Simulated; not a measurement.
The elements of this relaxed crystal are hidden behind letters.

```
lattice vectors (Å)
   7.1215    0.0000    0.0000
   0.0000    7.1215    0.0000
   0.0000    0.0000    3.6949
fractional positions
X 0.6741 0.1741 0.5000
X 0.3259 0.8259 0.5000
X 0.8259 0.6741 0.5000
X 0.1741 0.3259 0.5000
X 0.5000 0.5000 0.0000
X 0.0000 0.0000 0.0000
Z 0.1224 0.6224 0.0000
Z 0.8776 0.3776 0.0000
Z 0.3776 0.1224 0.0000
Z 0.6224 0.8776 0.0000
```

Computed with an electronic-structure code, DFT PBE, scalar-relativistic, plane waves, PAW. Plane waves to 420 eV, a 6×6×10 mesh through Γ for the 10-atom cell and 0.10 eV Gaussian smearing; no spin polarisation.

| Item | Value |
| --- | --- |
| Space group | P4/mbm (No. 127) |
| Conventional cell | a = 7.121 Å, c = 3.695 Å |
| Volume per atom | 18.74 Å³ |
| Density | 5.85 g/cm³ |
| Energy over the elements | −0.90 eV/atom |
| Gap on the 6×6×10 mesh of the 10-atom cell | 0 eV (a metal) |

Energies are uncorrected and count from the elements' standard states at the same level.

Question: X is a d-block element of period 5 and Z is a p-block element of period 3. Which elements are they?

Answer: X = Zr, Z = Si, so the formula is Zr3Si2. Density times volume gives a mean mass of 5.85 × 18.74/1.6605 = 66.0 u per atom, and this set has 66.0 u. Zr on a site of symmetry m2m is surrounded by 6 Si at 2.76–2.83 Å and 4 Zr at 3.22 Å; around Zr on a site of symmetry 4/m lie 4 Si at 2.83 Å, 8 Zr at 3.22 Å and 2 Zr at 3.69 Å; around Si lie 1 Si at 2.47 Å and 8 Zr at 2.76–2.83 Å. Other sets within the hints have nearly the same mass, so mass alone doesn't settle it; this one was computed.

A later test with randomly moved atoms came back to the same energy, though modes that don't fit the test's cell weren't probed.

Wall-clock times with 10 atoms in the input, where recorded: PBE single point (2 runs), 14 to 67 s each; PBE cell relaxation, 3.3 min. They ran on one thread of AMD EPYC 7R43 (Zen 3). Launch command: `dft run input.yaml --threads 1 --pin off --max-ram 2560MiB --backend cpu --events-out ev --progress --plain --runs-dir out`. This isn't a like-for-like benchmark. The hosts were shared, so the times are rough. The program was a development build.
